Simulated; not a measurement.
This script for a convergence test of the k-point mesh of TiS3, space group R3m with the program, Python API holds a mistake.

Contents of `tis3.extxyz`:
```text
4
Lattice="6.01292894 3.47156614 1.00908087 -6.01292894 3.47156614 1.00908087 0.0 -6.94313229 1.00908087" Properties=species:S:1:pos:R:3 pbc="T T T"
Ti   -0.00000000   -0.00000000    3.02694895
S    -0.00000000   -1.84586643    1.51371918
S     1.59856722    0.92293322    1.51371918
S    -1.59856722    0.92293322    1.51371918
```

`tis3.py`:
```python
"""k-point test for TiS3."""

import dft as az
from tabulate import tabulate

cell = az.Crystal.from_extxyz("tis3.extxyz")

base = cell.calculation()
base = base.functional("PBEsol")
base = base.occupations("fixed")
base = base.band_table()

rows = []
for value in [(4, 4, 4), (6, 6, 6), (8, 8, 8), (10, 10, 10)]:
    rep = base.kpoints(*value).run().report
    rows.append((value, rep["free_energy_ev"] / len(rep["lattice"]["sites"]), rep["n_iterations"], rep["gap_by_band_count_ev"], rep["n_kpoints"]))

print(tabulate(rows, headers=["mesh", "F/atom (eV)", "iterations", "gap by band count (eV)", "k-points"], floatfmt=".4f", tablefmt="simple"))

# the last row is the reference
for row in rows[:-1]:
    shift = 1000 * (row[1] - rows[-1][1])
    print(f"{row[0]}: {shift:+.2f} meV/atom" + ("  (within 5 meV)" if abs(shift) < 5 else ""))
```

```console
$ python tis3.py
DeckWarning: the atoms were moved onto the symmetric positions of the space group found under crystal.symmetry.tolerance 1.0e-5 (fractional; no operation is sought that the atoms, as they stand in a [...]
DeckWarning: basis.ecutwfc = 420 eV, auto-derived from the records' recommended cutoffs: set by Ti (normal level)
RunWarning: iter 1: σ=0 fill of 15 bands saw a band overlap (occupied 1.4926 eV > unoccupied 1.3456 eV) — on an unconverged iterate often a transient of an unconverged empty band; one that stands at [...]
RunWarning: the bands overlap at the fill by count (15 filled at each k-point of a channel): the highest filled level, 1.422137 eV at k-index 2, stands 0.2044 eV over the lowest empty one, 1.217768 [...]
mesh            F/atom (eV)    iterations    gap by band count (eV)    k-points
------------  -------------  ------------  ------------------------  ----------
(4, 4, 4)        -1282.5708             8                   -0.2044          13
(6, 6, 6)        -1282.5201             8                   -0.5021          32
(8, 8, 8)        -1282.5287             9                   -0.2254          65
(10, 10, 10)     -1282.5419             8                   -0.4099         116
(4, 4, 4): -28.87 meV/atom
(6, 6, 6): +21.74 meV/atom
(8, 8, 8): +13.18 meV/atom
```
(Warnings from the package without file and line, shortened, repeats left out.)

No error stopped it. What is wrong with the input all the same?

The fault: fixed occupations, though the bands overlap at this level of theory. Mended:

```diff
--- before
+++ after
@@ -9,4 +9,3 @@
 base = base.functional("PBEsol")
-base = base.occupations("fixed")
-base = base.band_table()
+base = base.occupations("fermi_dirac", width=0.05)
 
@@ -15,5 +14,5 @@
     rep = base.kpoints(*value).run().report
-    rows.append((value, rep["free_energy_ev"] / len(rep["lattice"]["sites"]), rep["n_iterations"], rep["gap_by_band_count_ev"], rep["n_kpoints"]))
+    rows.append((value, rep["free_energy_ev"] / len(rep["lattice"]["sites"]), rep["n_iterations"], rep["n_kpoints"]))
 
-print(tabulate(rows, headers=["mesh", "F/atom (eV)", "iterations", "gap by band count (eV)", "k-points"], floatfmt=".4f", tablefmt="simple"))
+print(tabulate(rows, headers=["mesh", "F/atom (eV)", "iterations", "k-points"], floatfmt=".4f", tablefmt="simple"))
```

The mended script runs so:

Running `python tis3.py` prints:
```text
DeckWarning: the atoms were moved onto the symmetric positions of the space group found under crystal.symmetry.tolerance 1.0e-5 (fractional; no operation is sought that the atoms, as they stand in a round, miss by more than twice it, and no atom is moved by [...]
DeckWarning: basis.ecutwfc = 420 eV, auto-derived from the records' recommended cutoffs: set by Ti (normal level)
mesh            F/atom (eV)    iterations    k-points
------------  -------------  ------------  ----------
(4, 4, 4)        -1282.5900             8          13
(6, 6, 6)        -1282.5642             9          32
(8, 8, 8)        -1282.5451             8          65
(10, 10, 10)     -1282.5588             8         116
(4, 4, 4): -31.26 meV/atom
(6, 6, 6): -5.40 meV/atom
(8, 8, 8): +13.63 meV/atom
```
(Warnings from the package without file and line, shortened.)

Notes:
- The run is spin-unpolarised.
- This cell is a computed structure, which may not be the phase found in nature.
- Shifts are counted from the finest mesh, which is itself no proven limit.
- It ran for 44 s on 1 thread of Arm Neoverse V2, on a shared host, peak memory 0.55 GiB.
